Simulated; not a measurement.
**Sensitivity of the gradients in GeP₂O₇ to the input**

Cell: a computed structure from the Materials Project (it need not be an observed phase).

Space group P-1 (No. 2); a = 4.6692, b = 6.7362, c = 7.7572 Å, α = 91.53°, β = 92.89°, γ = 105.34°.

```csv
site,Wyckoff,site symmetry,x,y,z
Ge1,1h,-1,0.5000,0.5000,0.5000
Ge2,1a,-1,0.0000,0.0000,0.0000
P3,2i,1,0.8878,0.2540,0.3107
P5,2i,1,0.4788,0.8606,0.2373
O7,2i,1,0.2068,0.9350,0.1926
O9,2i,1,0.1542,0.2950,0.4381
O11,2i,1,0.6950,0.0332,0.3625
O13,2i,1,0.3003,0.5956,0.6745
O15,2i,1,0.6150,0.3288,0.6588
O17,2i,1,0.0425,0.7667,0.8771
O19,2i,1,0.3520,0.1672,0.9192
```

One atom of each set is listed.

Reference run. Level of theory: DFT, PBE, plane waves and PAW, scalar-relativistic, 420 eV cutoff, Γ-centred 5×4×3 k-points, Fermi–Dirac smearing 0.02 eV.

Problem. The input is changed as follows: `accuracy`: not typed → low; `kpoints.mp_grid.grid`: [5, 4, 3] → [2, 2, 2]. What happens to V_zz (10²¹ V/m²) and η?

Solution. 

```tsv
site	V_zz reference	η reference	V_zz changed	η changed
Ge1	1.53	0.44	1.54	0.48
Ge2	-1.39	0.91	-1.41	0.86
P3	4.84	0.27	4.85	0.27
P5	4.31	0.19	4.29	0.19
O7	12.22	0.28	12.20	0.28
O9	12.43	0.34	12.42	0.34
O11	13.02	0.47	13.03	0.48
O13	12.08	0.34	12.08	0.34
O15	12.62	0.18	12.63	0.18
O17	11.52	0.47	11.52	0.47
O19	11.57	0.45	11.57	0.45
```

No V_zz moves by more than 0.03. In per cent, |V_zz| changes by +1 to +2 on Ge, 0 on P, 0 on O (all sites that start above 0.5). SCF iterations: 8 and 8. In the changed run the k-mesh is coarser than the standard one and the accuracy preset is low, yet the gradients stay close to the reference.

On the reference run: At this cell the PBE pressure is 8 GPa, so with PBE the cell would grow if it were relaxed. The entry's cell may itself be off. The largest force is 0.7 eV/Å, so the atoms aren't at the calculated equilibrium and relaxing them would move these values.

Of two timed runs behind this (inputs of 20 atoms), the shorter needed 17 s of wall time and the longer 75 s, on one thread of Arm Neoverse V1. Launch command: `dft run input.yaml --threads 1 --pin off --max-ram 2560MiB --backend cpu --events-out ev --progress --plain --runs-dir out`. The hosts were shared, so the times are rough. The program was a development build.
